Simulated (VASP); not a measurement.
# SnS₂: G0W0 on PBE, by tags set and frequency points

SnS₂, P-3m1 (no. 164), 3 atoms in the cell. PBE, GW; PAW potentials Sn_d_GW, S_GW (PBE set).

| Tags set | Frequency points | Quasiparticle gap on the mesh (eV) | Gap of the starting point on the mesh (eV) | Quasiparticle gap at the zone centre (eV) | Starting gap at the zone centre (eV) | Correction of the gap between the band edges on the mesh (eV) | Time (s) |
|---|---|---|---|---|---|---|---|
| NOMEGA = 48, OMEGAMAX left out | 48 | 2.66 | 1.89 | 2.74 | 1.95 | 0.77 | 64 |
| NOMEGA = 48, OMEGAMAX = 30 | 48 | 2.73 | 1.89 | 2.80 | 1.95 | 0.84 | 61 |
| NOMEGA = 96, OMEGAMAX left out | 96 | 2.66 | 1.89 | 2.73 | 1.95 | 0.77 | 63 |
| NOMEGA = 96, OMEGAMAX = 30 | 96 | 2.66 | 1.89 | 2.74 | 1.95 | 0.77 | 63 |
| NOMEGA = 96, OMEGAMAX = 20 | 96 | 2.66 | 1.89 | 2.73 | 1.95 | 0.77 | 64 |
| NOMEGA = 96, OMEGAMAX = 60 | 96 | 2.73 | 1.89 | 2.80 | 1.95 | 0.84 | 69 |
| NOMEGA = 200, OMEGAMAX left out | 200 | 2.66 | 1.89 | 2.74 | 1.95 | 0.78 | 77 |
| NOMEGA = 200, OMEGAMAX = 30 | 200 | 2.65 | 1.89 | 2.73 | 1.95 | 0.76 | 72 |

Limits: spin-orbit coupling is left out, which changes the gap somewhat with Sn; band edges that lie off the 3 × 3 × 2 mesh are missed.

## Input of the first row

INCAR.step1:
```
SYSTEM = SnS2
ALGO     = Normal         ! electronic algorithm
EDIFF    = 1E-8           ! SCF threshold, eV
ENCUT    = 300            ! plane-wave cutoff, eV
GGA      = PE             ! functional
ISMEAR   = 0              ! smearing method
KPAR     = 2            
LASPH    = .True.         ! aspherical terms in the spheres
LCHARG   = .False.        ! write CHGCAR
LREAL    = .False.        ! projectors in reciprocal space
LWAVE    = .True.         ! write WAVECAR
NELM     = 150            ! most SCF steps
PREC     = Accurate       ! precision mode
SIGMA    = 0.05           ! smearing width, eV
```

INCAR.step2, as INCAR.step1 but for:
```
- ALGO = Normal
- NELM = 150
+ ALGO = Exact
+ ISTART = 1
+ LOPTICS = .True.
+ NBANDS = 236
+ NELM = 1
```

INCAR.step3, as INCAR.step2 but for:
```
- ALGO = Exact
- EDIFF = 1E-8
- LOPTICS = .True.
- LWAVE = .True.
- NELM = 1
+ ALGO = EVGW0
+ ENCUTGW = 130
+ LWAVE = .False.
+ NBANDSGW = 17
+ NELMGW = 1
+ NOMEGA = 48
+ PRECFOCK = Fast
```

KPOINTS:
```
k-points
0
Gamma
  3 3 2
```

POSCAR:
```
SnS2
1.0
    3.6390000000      0.0000000000      0.0000000000
   -1.8195000000      3.1514664444      0.0000000000
    0.0000000000      0.0000000000      5.8680000000
Sn S
1 2
Direct
    0.0000000000      0.0000000000      0.0000000000
    0.6666666667      0.3333333333      0.7500000000
    0.3333333333      0.6666666667      0.2500000000
```

Commands (each step's output is kept before the next begins):
```
cat potpaw_PBE.64/Sn_d_GW/POTCAR potpaw_PBE.64/S_GW/POTCAR > POTCAR
cp INCAR.step1 INCAR
mpirun -np 4 vasp_std > vasp.out
cp INCAR.step2 INCAR
mpirun -np 4 vasp_std > vasp.out
cp INCAR.step3 INCAR
mpirun -np 4 vasp_std > vasp.out
```

Changes of the last row against the first:
```
(step 3)
- NOMEGA = 48
+ NOMEGA = 200
+ OMEGAMAX = 30
```

VASP 6.6.1 took 64 s on 4 cores (Intel Xeon Platinum 8488C (Sapphire Rapids)), a shared host.
